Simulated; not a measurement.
# FeO2 (R-3m): settings compared, part 3 of 3

The steps go on from the part before.

**5. Band structure, PBE, collinear spin, ferromagnetic start**

input.yaml reads:

```yaml
crystal:
  lattice:
    - [1.4958539147, 0.8636316603, 4.9211385085]
    - [-1.4958539147, 0.8636316603, 4.9211385085]
    - [0.0, -1.7272633207, 4.9211385085]
  atoms:
    - { symbol: Fe, position: [0.5, 0.5, 0.5], spin: 3.0 }
    - { symbol: O, position: [0.232084, 0.232084, 0.232084] }
    - { symbol: O, position: [0.767916, 0.767916, 0.767916] }
hamiltonian:
  xc: pbe
  pseudopotentials: { kind: paw }
magnetization:
  spin_polarized: true
kpoints:
  mp_grid: { grid: [10, 10, 10] }
  band_path:
    path:
      - [[0.0, 0.0, 0.0], [0.5, 0.0, 0.0], [0.5, 0.1871988283, -0.1871988283]]
      - [[0.8128011717, 0.5, 0.1871988283], [0.5, 0.5, 0.5], [0.0, 0.0, 0.0], [0.3435994141, 0.0, -0.3435994141]]
      - [[0.6564005859, 0.3435994141, 0.0], [0.5, 0.5, 0.0], [0.6564005859, 0.6564005859, 0.1871988283], [0.5, 0.5, 0.5]]
      - [[0.5, 0.0, 0.0], [0.8128011717, 0.3435994141, 0.3435994141]]
    npoints: 14
scf:
  occupations: { method: fermi_dirac, width: 0.05 }
  n_extra_bands: 7
output:
  forces: true
  stress: true
  eigenvalues: true
  fatbands: false
```

Potentials or basis: built-in PAW.

Run with:

```sh
$ dft run input.yaml --threads 2 --pin off --max-ram 5632MiB --backend cpu --events-out ev --progress --plain --runs-dir out
```

Log:

```text
Warning: RAYON_NUM_THREADS=2 ignored (pool sized by the plan → 2); use --threads N
basis.fft_grid_basis auto: the FFT boxes are laid along the combinations [[1, 0, -1], [0, 1, -1], [0, 0, 1]] of the cell's own vectors, 2.992, 2.992 and 5.215 Å long. The dense box has 20×20×36 points. Along the cell's own vectors, as sized, it would have 36×36×36, 3.24 times as many. Of the 12 symmetry operations that the crystal satisfies within crystal.symmetry.tolerance (time reversal apart; of a slab, those that keep its plane) the dense box along the cell's own vectors carries 12, and the one as laid loses 8 of those. basis.fft_grid_basis: typed keeps the cell's own vectors: state it where this run's energies or levels are differenced outside the engine with another run's, or held beside a run that keeps those vectors.
scf.n_extra_bands = 7 over 14 filled bands (N_el = 28.0): the run solves 21 bands
Engine: dft, x86_64-unknown-linux-gnu
Pseudopotentials: kind: paw
Pseudopotential: Fe, paw, valence charge 16, recommended cutoff 420 eV (normal), Fe.paw
Pseudopotential: O, paw, valence charge 6, recommended cutoff 420 eV (normal), O.paw
Functional definition: PBE
  parameter kappa = 0.804
  parameter beta = 0.06672455060314922
  exchange = pbe_x(kappa = kappa, mu = beta*pi^2/3)
  correlation = pbe_c(beta = beta)
Crystal: 3 atoms, lattice volume = 38.145 Å³
Basis set: ecut = 420 eV, 707 PW (Γ), FFT grids on a1−a3, a2−a3, a3, exchange–correlation on 40×40×72 points (8 copies of the dense FFT grid, shifted against one another)
Bands: 21, of which v1, the nominal top of the filled ones, is band 14 counted from 1 (13 counted from 0)
Symmetry: 12 space group operations
Space group: R-3m (ITA 166), of the structure as read, at distance tolerance 3.4e-5 Å
Magnetic group: BNS 166.97 (UNI 1327), of the structure as read, at distance tolerance 3.4e-5 Å
k-points: 116 of 1000
[... 38 lines left out ...]
--- Per-component energies (eV) ---
  E_band       = -462.448500
  E_kinetic    = 684.728279
  E_local      = -4506.868329  (includes V_loc(G=0)·N_el)
  E_nonlocal   = 311.890844
  E_hartree    = 1871.055633
  E_xc         = -261.249261
  E_vxc        = -334.410297  (∫ρ·V_xc dr)
  E_paw        = -1676.088466  (= ΣΔE_a)
  E_vpaw       = -359.904179  (= ΣTr[D̂ρ^β])
  E_aug_tail   = 0.005613  (compensation charges beyond the density's cutoff)
  E_ewald      = -2036.889013
  E_smearing   = -0.035756  (= −TS)
  E_closure    = -0.000000  (closes the sum)
  Σ components = -5613.450456   (vs F -5613.450456, Δ=0.00e0)
--- Forces (eV/Å), atoms counted from 1 ---
  atom   1  Fe     0.00000000     0.00000000     0.00000000
  atom   2  O      0.00000000     0.00000000    -1.28988841
  atom   3  O      0.00000000    -0.00000000     1.28988841
  max |Σ_I F_I| component: 2.22e-16 eV/Å
--- Stress (GPa, compression-positive) ---
      -23.906449       0.000000       0.000000
        0.000000     -23.906449      -0.000000
        0.000000      -0.000000     -10.102123
  P = ⅓ Tr σ = -19.3050 GPa (-193.050 kbar)
--- Band table (eV; the first three rows and the last of 232) ---
  k-point 0 ↑: bands = ["-83.3886", "-49.4899", "-49.4899", "-49.1204", "-13.3845", "-11.5230", "0.1486", "0.2478", "0.2478", "3.1873", "3.1873", "4.1086", "4.1086", "4.3588", "4.9320", "7.4419", "7.4419", "11.6457", "15.1771", "18.4433", "23.2527"]
  k-point 1 ↑: bands = ["-83.3881", "-49.4952", "-49.4912", "-49.1196", "-13.2855", "-11.5428", "0.2121", "0.2849", "0.3314", "2.8525", "2.9594", "3.9546", "4.2575", "4.4802", "4.9751", "7.1785", "7.3844", "12.0817", "15.5810", "18.4901", "22.3633"]
  k-point 2 ↑: bands = ["-83.3869", "-49.5091", "-49.4945", "-49.1176", "-13.0133", "-11.5990", "0.1663", "0.5556", "0.6303", "2.0388", "2.5925", "3.8183", "4.3694", "4.6188", "4.9235", "6.6413", "7.2856", "13.1809", "16.5330", "18.6271", "20.8411"]
  k-point 115 ↓: bands = ["-81.2291", "-47.3520", "-47.3520", "-47.0656", "-13.2420", "-11.5544", "0.8911", "0.8911", "1.2416", "3.6353", "4.1078", "4.1078", "5.3753", "5.3753", "6.7162", "8.3333", "8.3333", "13.8269", "13.9798", "18.4825", "24.0386"]
```

bands.tsv:

```text
[... 153 lines left out ...]
7.865350	-89.233509	-55.394809	-55.352919	-54.962080	-17.899481	-17.778166	-6.453278	-4.826832	-4.711945	-3.823154	-3.187714	-2.379750	-2.257414	-2.089401	-1.660527	0.857636	1.522592	10.434738	11.045904	12.433614	13.947369	-87.073524	-53.264251	-53.216563	-52.905772	-17.827585	-17.700982	-6.012917	-4.574302	-4.239339	-3.103021	-3.096052	-2.050737	-0.211560	-0.045138	0.260822	1.827459	2.382538	10.639210	11.316380	12.770520	14.125522
```

It took 25 s on 2 threads of Intel Xeon at 2.50GHz (Skylake/Cascade Lake), shared host; peak memory 0.45 GiB.

What came out:

- Free energy: -5613.4505 eV
- Pressure: -19.3 GPa
- Largest force: 1.290 eV/Å
- Band gap on the k mesh: none (metal or under the smearing width)
- Net moment: 2.00 μB per cell
- Absolute moment: 2.05 μB per cell
- Site moments: Fe +1.75; O +0.04 μB

Forces in eV/Å, atoms in the order of the input:
```
Fe   0.000  0.000  0.000
O    0.000  0.000 -1.290
O    0.000  0.000  1.290
```

Stress tensor (GPa, compression positive):
```
-23.91   0.00   0.00
  0.00 -23.91   0.00
  0.00   0.00 -10.10
```

Levels at the corners of the path, in eV from the Fermi level:
Spin up:
| point | band 11 | band 12 | band 13 | band 14 | band 15 | band 16 | band 17 | band 18 | band 19 | band 20 |
| --- | --- | --- | --- | --- | --- | --- | --- | --- | --- | --- |
| Γ | -2.66 | -1.74 | -1.74 | -1.49 | -0.92 | 1.59 | 1.59 | 5.80 | 9.33 | 12.59 |
| L | -3.11 | -2.42 | -2.35 | -2.13 | -1.64 | 0.77 | 1.49 | 11.05 | 11.34 | 12.22 |
| B1 | -3.65 | -2.90 | -2.35 | -1.58 | -1.40 | 0.86 | 0.96 | 12.31 | 12.43 | 12.65 |
| B | -3.65 | -2.90 | -2.35 | -1.58 | -1.40 | 0.86 | 0.96 | 12.31 | 12.43 | 12.65 |
| Z | -2.66 | -2.34 | -1.77 | -1.77 | -0.79 | 1.61 | 1.61 | 7.61 | 7.95 | 12.43 |
| Γ | -2.66 | -1.74 | -1.74 | -1.49 | -0.92 | 1.59 | 1.59 | 5.80 | 9.33 | 12.59 |
| X | -3.66 | -2.94 | -2.35 | -1.52 | -1.45 | 0.88 | 0.94 | 12.40 | 12.47 | 12.56 |
| Q | -3.66 | -2.94 | -2.35 | -1.52 | -1.45 | 0.88 | 0.94 | 12.40 | 12.47 | 12.56 |
| F | -3.16 | -2.42 | -2.16 | -2.15 | -1.71 | 0.93 | 1.54 | 10.18 | 11.13 | 12.50 |
| P1 | -3.19 | -2.38 | -2.26 | -2.09 | -1.66 | 0.86 | 1.52 | 10.43 | 11.05 | 12.43 |
| Z | -2.66 | -2.34 | -1.77 | -1.77 | -0.79 | 1.61 | 1.61 | 7.61 | 7.95 | 12.43 |
| L | -3.11 | -2.42 | -2.35 | -2.13 | -1.64 | 0.77 | 1.49 | 11.05 | 11.34 | 12.22 |
| P | -3.19 | -2.38 | -2.26 | -2.09 | -1.66 | 0.86 | 1.52 | 10.43 | 11.05 | 12.43 |
Spin down:
```
point  band 10  band 11  band 12  band 13  band 14  band 15  band 16  band 17  band 18  band 19
    Γ    -1.71    -1.71    -1.34    -0.48    -0.48     0.83     2.47     2.47     6.03     9.61
    L    -3.37    -3.06    -2.20    -0.17    -0.06     0.27     1.78     2.36    11.17    11.77
   B1    -3.25    -2.97    -2.65    -0.24     0.34     0.46     1.78     1.88    12.40    12.78
    B    -3.25    -2.97    -2.65    -0.24     0.34     0.46     1.78     1.88    12.40    12.78
    Z    -2.21    -1.74    -1.74    -0.47    -0.47     0.87     2.48     2.48     7.98     8.13
    Γ    -1.71    -1.71    -1.34    -0.48    -0.48     0.83     2.47     2.47     6.03     9.61
    X    -3.17    -2.98    -2.75    -0.25     0.38     0.44     1.80     1.86    12.59    12.64
    Q    -3.17    -2.98    -2.75    -0.25     0.38     0.44     1.80     1.86    12.59    12.64
    F    -3.11    -3.06    -2.03    -0.24    -0.05     0.26     1.88     2.39    10.37    11.44
   P1    -3.10    -3.10    -2.05    -0.21    -0.05     0.26     1.83     2.38    10.64    11.32
    Z    -2.21    -1.74    -1.74    -0.47    -0.47     0.87     2.48     2.48     7.98     8.13
    L    -3.37    -3.06    -2.20    -0.17    -0.06     0.27     1.78     2.36    11.17    11.77
    P    -3.10    -3.10    -2.05    -0.21    -0.05     0.26     1.83     2.38    10.64    11.32
```

Caveat: so large a pressure means that the cell lies far from this level's equilibrium, or that cutoff or potentials fall short; the pressure holds a Pulay correction of +0.7 GPa for the finite cutoff; a cell with one magnetic atom can't hold antiferromagnetic order, which such compounds often take; semilocal functionals often make such compounds metallic where correlation or magnetic order opens a gap, which also shifts bond lengths; forces of over 1 eV/Å show positions far from the minimum, so gaps and moduli don't describe the material at rest.

**6. Band structure, RPBE, collinear spin, ferromagnetic start**

Changes to input.yaml since step 5:

```diff
@@ -10,3 +10,3 @@
 hamiltonian:
-  xc: pbe
+  xc: rpbe
   pseudopotentials: { kind: paw }
@@ -30,2 +30,2 @@
   eigenvalues: true
-  fatbands: false
+  fatbands: true
```

Potentials or basis: built-in PAW.

Run with:

```sh
$ dft run input.yaml --threads 2 --pin off --max-ram 5632MiB --backend cpu --events-out ev --progress --plain --runs-dir out
```

Wall time 28 s (2 threads of Intel Xeon at 2.50GHz (Skylake/Cascade Lake), shared host); peak memory 0.45 GiB.

The run converged. Its results:

```
Free energy            : -5621.8802 eV
Pressure               : -15.4 GPa
Largest force          : 1.054 eV/Å
Band gap on the k mesh : none (metal or under the smearing width)
Net moment             : 2.00 μB per cell
Absolute moment        : 2.06 μB per cell
Site moments           : Fe +1.76; O +0.03 μB
```

Forces in eV/Å, atoms in the order of the input:
```
Fe   0.000  0.000  0.000
O    0.000  0.000 -1.054
O    0.000  0.000  1.054
```

Stress tensor (GPa, compression positive):
```
-19.56   0.00   0.00
  0.00 -19.56   0.00
  0.00   0.00  -7.00
```

Levels at the corners of the path, in eV from the Fermi level:
Spin up:
```
point  band 11  band 12  band 13  band 14  band 15  band 16  band 17  band 18  band 19  band 20
    Γ    -2.74    -1.77    -1.77    -1.52    -0.96     1.55     1.55     5.95     9.46    12.78
    L    -3.14    -2.52    -2.38    -2.18    -1.71     0.74     1.45    11.22    11.46    12.44
   B1    -3.70    -2.92    -2.38    -1.66    -1.48     0.83     0.93    12.53    12.55    12.89
    B    -3.70    -2.92    -2.38    -1.66    -1.48     0.83     0.93    12.53    12.55    12.89
    Z    -2.74    -2.33    -1.80    -1.80    -0.84     1.57     1.57     7.70     8.15    12.60
    Γ    -2.74    -1.77    -1.77    -1.52    -0.96     1.55     1.55     5.95     9.46    12.78
    X    -3.71    -2.96    -2.39    -1.60    -1.53     0.85     0.91    12.51    12.65    12.83
    Q    -3.71    -2.96    -2.39    -1.60    -1.53     0.85     0.91    12.51    12.65    12.83
    F    -3.19    -2.52    -2.19    -2.19    -1.78     0.89     1.50    10.33    11.30    12.71
   P1    -3.22    -2.47    -2.29    -2.13    -1.73     0.82     1.49    10.59    11.21    12.63
    Z    -2.74    -2.33    -1.80    -1.80    -0.84     1.57     1.57     7.70     8.15    12.60
    L    -3.14    -2.52    -2.38    -2.18    -1.71     0.74     1.45    11.22    11.46    12.44
    P    -3.22    -2.47    -2.29    -2.13    -1.73     0.82     1.49    10.59    11.21    12.63
```
Spin down:
```csv
point,band 12,band 13,band 14,band 15,band 16,band 17
Γ,-1.38,-0.45,-0.45,0.80,2.44,2.44
L,-2.24,-0.19,-0.05,0.27,1.76,2.34
B1,-2.69,-0.27,0.34,0.46,1.77,1.87
B,-2.69,-0.27,0.34,0.46,1.77,1.87
Z,-1.79,-0.45,-0.45,0.83,2.45,2.45
Γ,-1.38,-0.45,-0.45,0.80,2.44,2.44
X,-2.78,-0.27,0.38,0.44,1.78,1.85
Q,-2.78,-0.27,0.38,0.44,1.78,1.85
F,-2.07,-0.25,-0.05,0.26,1.86,2.38
P1,-2.09,-0.23,-0.04,0.26,1.80,2.36
Z,-1.79,-0.45,-0.45,0.83,2.45,2.45
L,-2.24,-0.19,-0.05,0.27,1.76,2.34
P,-2.09,-0.23,-0.04,0.26,1.80,2.36
```

Caveat: so large a pressure means that the cell lies far from this level's equilibrium, or that cutoff or potentials fall short; the pressure holds a Pulay correction of +0.6 GPa for the finite cutoff; a cell with one magnetic atom can't hold antiferromagnetic order, which such compounds often take; semilocal functionals often make such compounds metallic where correlation or magnetic order opens a gap, which also shifts bond lengths; the PAW data sets come from PBE, with cores solved anew for the run's functional, which leaves a small shift of forces and pressure; forces of over 1 eV/Å show positions far from the minimum, so gaps and moduli don't describe the material at rest.

**7. The runs side by side**

```csv
task,level,k mesh,atoms under strain,points for each segment of the path,gap on the mesh (eV),pressure (GPa),moment (μB),largest force (eV/Å)
elastic constants,PBE,7 × 7 × 7,relaxed,-,none,-10.0,2.00,-
phonons,PBE,7 × 7 × 7,-,-,none,-,2.00,-
band structure,revPBE,10 × 10 × 10,-,14,none,-16.3,2.00,1.12
band structure,PBE,10 × 10 × 10,-,14,none,-19.3,2.00,1.29
band structure,RPBE,10 × 10 × 10,-,14,none,-15.4,2.00,1.05
```

Alike in all rows: potentials or basis built-in PAW; spin collinear, ferromagnetic start; cell as given; cutoff (eV) 420; smearing fermi-dirac 0.05 eV.

Every run on the cell as given and a fine mesh finds a metal. The pressure there spans -19.3 GPa (PBE) to -10.0 GPa (PBE); a positive pressure means that this level wants a larger cell, a negative one a smaller.

Caveats: a cell with one magnetic atom can't hold antiferromagnetic order, which such compounds often take; semilocal functionals often make such compounds metallic where correlation or magnetic order opens a gap, which also shifts bond lengths; so large a pressure means that the cell lies far from this level's equilibrium, or that cutoff or potentials fall short (some runs); forces of over 1 eV/Å show positions far from the minimum, so gaps and moduli don't describe the material at rest (some runs); the PAW data sets come from PBE, with cores solved anew for the run's functional, which leaves a small shift of forces and pressure (some runs); the cell is more than 3 GPa from zero pressure, which shifts response properties (some runs); elastic constants of metals need much finer meshes, so these are rough (some runs).

Absolute energies hang on the potentials; compare differences alone.
